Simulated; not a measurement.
Crystal: SiO2.

```
Si O
1.0
     5.06052    0.00000    0.00000
    -2.53026    4.38254    0.00000
     0.00000    0.00000    5.54135
Si O
3 6
Direct
  0.50000 0.00000 0.00000
  0.50000 0.50000 0.66667
  0.00000 0.50000 0.33333
  0.20861 0.79139 0.16667
  0.20861 0.41721 0.50000
  0.41721 0.20861 0.83333
  0.79139 0.20861 0.16667
  0.79139 0.58279 0.50000
  0.58279 0.79139 0.83333
```

The cell comes from a database or a generator and needn't be the stable form of this composition.

Base run:

```yaml
Program: an electronic-structure code
Functional: HSE06
Potentials_or_basis: built-in PAW
Cutoff: 420 eV
Density_cutoff: 1680 eV
k_mesh: 4 × 4 × 4
Occupations: fermi-dirac, width 0.05 eV
Spin: no spin polarisation
```

Its results: band gap on the k mesh 7.51 eV, indirect (least direct gap 7.70 eV); largest force 0.017 eV/Å.

Q: The run is repeated on the same cell with these changes: functional from HSE06 to PBEsol; k mesh from 4 × 4 × 4 to 6 × 6 × 5. What comes out?

A: Band gap on the k mesh 5.62 eV, indirect (least direct gap 5.82 eV); largest force 0.162 eV/Å.

Several settings changed at once, so the effect can't be laid on one alone.

Caveats: the PAW data sets come from PBE, with cores solved anew for the run's functional, which leaves a small shift of forces and pressure; odd divisions of the mesh miss points on the zone boundary, where band edges often lie, so the gap on the mesh can be too wide (some runs).

A k mesh can miss the band edges.

Not every run made on this cell is shown here.

Timing: of two timed runs behind this (inputs of 9 atoms), the shorter took 9.2 s of wall time and the longer 24 s, on 2 to 4 threads of AMD EPYC 7R13 (Zen 3) or Arm Neoverse V2, plus one NVIDIA H100 GPU for one of the runs. Of these: HSE06 single point, 24 s on one NVIDIA H100 GPU, with 2 threads. The hosts were shared, and the program was a development build.
